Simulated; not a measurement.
Crystal: Sn2Ir.

```
Ir Sn
1.0
     0.00000    3.16900    3.16900
     3.16900    0.00000    3.16900
     3.16900    3.16900    0.00000
Ir Sn
1 2
Cartesian
  0.0000 0.0000 0.0000
  4.7535 4.7535 4.7535
  1.5845 1.5845 1.5845
```

Base run:

| Property | Result |
| --- | --- |
| Program | unnamed code |
| Functional | LDA |
| Potentials or basis | all-electron LAPW, scalar-relativistic |
| Cutoff | 253 eV |
| Density cutoff | 1010 eV |
| Basis error allowed | 0.002 eV/atom |
| k mesh | 7 × 7 × 7 |
| Occupations | fermi-dirac, width 0.05 eV |
| Spin | no spin polarisation |

Its results: pressure -2.4 GPa.

Problem. The run is repeated on the same cell with these changes: functional from LDA to r2SCAN. What comes out?

Solution. Pressure 1.6 GPa.

Not every run made on this cell is shown here.

Wall time of the runs with 3 atoms in the input: LDA band structure, 16 s; r2SCAN band structure, 19 s. They ran on 2 threads of Arm Neoverse V1. Each time covers all that its run computed. The hosts were shared with other jobs. The program was a development build.
